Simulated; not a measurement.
A plane-wave DFT run (scalar-relativistic PAW potentials unless the input names others): input and command.

```yaml
crystal:
  lattice:
    - [4.5404280681, 0.0, 0.0718558525]
    - [0.0, 2.8298750694, 0.0]
    - [-0.0718425524, 0.0, 4.5396946053]
  atoms:
    - { symbol: V, position: [0.0, 0.0, 0.0], spin: 0.98 }
    - { symbol: V, position: [0.5, 0.5, 0.5], spin: 0.98 }
    - { symbol: O, position: [0.8003688097, 0.5, 0.1997093654] }
    - { symbol: O, position: [0.1996311903, 0.5, 0.8002906346] }
    - { symbol: O, position: [0.6996293315, 0.0, 0.6997119308] }
    - { symbol: O, position: [0.3003706685, 0.0, 0.3002880692] }
basis:
  ecutwfc: 500
kpoints:
  mp_grid: { grid: [8, 12, 8] }
hamiltonian:
  xc: r2scan
scf:
  occupations: { method: gaussian, width: 0.1 }
  max_iter: 5
output:
  forces: true
  eigenvalues: true
  stress: true
magnetization:
  spin_polarized: true
```

```bash
dft run input.yaml --threads 1 --pin off --max-ram 2560MiB --backend cpu --events-out ev --progress --plain --runs-dir out
```

Abridged log:
```
Warning: the atoms were moved onto the symmetric positions of the space group found under crystal.symmetry.tolerance 1.0e-5 (fractional; ...
Basis set: ecut = 500 eV, 1511 PW (Γ), exchange–correlation on 144×96×144 points (64 copies of the dense FFT grid, shifted against one another)
Bands: 32, of which v1, the nominal top of the filled ones, is band 25 counted from 1 (24 counted from 0)
Symmetry: 8 space group operations
k-points: 175 of 768
SCF iter   1: F=—  HF=-8114.305749 eV  |F-HF|=—  |Δ(HF+E_count)|=         —  Δρ=3.93e-2 (↑2.95e-2 ↓3.93e-2) dr2=2.18e0  dr2_τ=1.40e-1  dr2_m=1.04e-1  M=1.990 μB ∫|m|=2.214 μB  β_m=1.00  ethr=3.10e-3  ⟨swp⟩=5.9  Hψ=39728  notcnv=0
Mixer restart at iter 1: flushing history
spin=Collinear: Kerker preconditioning applied to the charge; magnetization (m = ρ↑ − ρ↓) channel mixes plain (no charge-response kernel on spin).
SCF iter   2: F=—  HF=-8113.721012 eV  |F-HF|=—  |Δ(HF+E_count)|=   5.85e-1  Δρ=2.19e-2 (↑2.10e-2 ↓2.19e-2) dr2=8.78e-1  dr2_τ=1.47e-2  dr2_m=7.39e-3  M=2.000 μB ∫|m|=2.340 μB  β_m=1.00  ethr=3.10e-3  ⟨swp⟩=3.0  Hψ=22758  notcnv=0  defer=467  κ⁻¹=1.0e0(r=1)
SCF iter   3: F=—  HF=-8113.704972 eV  |F-HF|=—  |Δ(HF+E_count)|=   1.60e-2  Δρ=1.51e-2 (↑1.51e-2 ↓1.48e-2) dr2=4.21e-1  dr2_τ=6.26e-3  dr2_m=8.92e-4  M=2.000 μB ∫|m|=2.440 μB  β_m=1.00  ethr=1.76e-3  ⟨swp⟩=7.3  Hψ=79380  notcnv=0  κ⁻¹=8.0e-2(r=2)
SCF iter   4: F=—  HF=-8113.800915 eV  |F-HF|=—  |Δ(HF+E_count)|=   9.59e-2  Δρ=1.11e-2 (↑1.11e-2 ↓8.84e-3) dr2=2.59e-1  dr2_τ=2.58e-3  dr2_m=1.42e-3  M=2.000 μB ∫|m|=2.583 μB  β_m=1.00  ethr=8.42e-4  ⟨swp⟩=6.6  Hψ=82264  notcnv=0  κ⁻¹=1.5e-2(r=3)
SCF iter   5: F=—  HF=-8113.816711 eV  |F-HF|=—  |Δ(HF+E_count)|=         —  Δρ=5.13e-3 (↑5.13e-3 ↓4.62e-3) dr2=7.92e-2  dr2_τ=5.39e-4  dr2_m=8.00e-4  M=2.000 μB ∫|m|=2.665 μB  β_m=1.00  ethr=5.19e-4  ⟨swp⟩=5.3  Hψ=73882  notcnv=0
Mixer restart at iter 5: flushing history
```

Q: Find the fault.

A: The fault is too few SCF iterations (scf.max_iter: not typed → 5, the first being the value of the sound run). Setting it back cures it. The log, from which this was withheld above, says: «Error: did not converge after 5 iterations: dr2 = 7.92e-2 (threshold 1.00e-7), under the density mixer `broyden`, which `scf.mixing.algorithm: auto` chose by the deck's other keys (type `scf.mixing.algorithm: broyden` to keep it); raise `scf.max_iter`, which need not help a stalled SCF, or adjust the mixing (`scf.mixing`) or, under a smearing, its width (`scf.occupations.width` …» The run stopped without converging. A reference run on usual settings, whose relaxation ended at this geometry, converged, and the end of its own relaxation has pressure 0.00 GPa, largest force 0.000 eV/Å, no gap on the mesh.

Time: 86 s on 1 thread of Arm Neoverse V2, on a shared host, peak memory 0.84 GiB.